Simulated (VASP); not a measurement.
The system is InBi.

```xyz
4
Lattice="4.9589 0.0000 0.0000 0.0000 4.9589 0.0000 0.0000 0.0000 4.8396" Properties=species:S:1:pos:R:3 pbc="T T T"
In    0.0000    0.0000    0.0000
In    2.4794    2.4794    0.0000
Bi    0.0000    2.4794    1.8962
Bi    2.4794    0.0000    2.9434
```

- Program: VASP 6.6.1
- Task: relaxation of cell and atoms
- Functional: PBE
- Potentials or basis: VASP PAW PBE potentials, release 64 (In_d, Bi_d)
- Cutoff: 520 eV
- k mesh: 7 × 7 × 7
- Occupations: gaussian, width 0.1 eV
- Spin: no spin polarisation

At the start: pressure 1.9 GPa; volume 29.75 Å³/atom.

**Question.** Where does the relaxation end?

**Answer.** Over 12 steps the energy falls by 9.7 meV/atom and the volume is 31.25 Å³/atom (+5.0 %); space group P4/nmm (No. 129, to 0.05 Å).

The path:
| step | energy change (eV) | largest force (eV/Å) | pressure (GPa) | volume (Å³) |
| --- | --- | --- | --- | --- |
| 1 | 0.0000 | 0.1316 | 1.91 | 119.01 |
| 2 | -0.0304 | 0.0309 | -0.43 | 125.23 |
| 3 | -0.0316 | 0.0045 | -0.07 | 124.15 |
| 4 | -0.0339 | 0.0177 | -0.06 | 124.12 |
| 5 | -0.0361 | 0.0404 | 0.00 | 124.06 |
| 6 | -0.0352 | 0.0873 | 0.08 | 123.91 |
| 7 | -0.0365 | 0.0580 | 0.01 | 124.01 |
| 8 | -0.0370 | 0.0501 | 0.03 | 124.05 |
| 9 | -0.0381 | 0.0274 | 0.07 | 124.20 |
| 10 | -0.0387 | 0.0258 | 0.17 | 124.47 |
| 11 | -0.0387 | 0.0041 | 0.14 | 124.37 |
| 12 | -0.0390 | 0.0003 | -0.03 | 124.99 |

Final structure:
```yaml
crystal:
  lattice:
    - [4.96638, 0.00000, 0.00000]
    - [0.00000, 4.96638, 0.00000]
    - [0.00000, 0.00000, 5.06759]
  atoms:
    - { symbol: In, position: [0.00000, 0.00000, 0.00000] }
    - { symbol: In, position: [0.50000, 0.50000, 0.00000] }
    - { symbol: Bi, position: [0.00000, 0.50000, 0.38539] }
    - { symbol: Bi, position: [0.50000, 0.00000, 0.61461] }
```

Timing: the PBE cell relaxation behind this (4 atoms in its input) took 5.9 min of wall time on one MPI rank of Intel Xeon 6975P-C (Granite Rapids). Command: `mpirun -np 1 vasp_std > vasp.out`. The host was shared with other jobs.
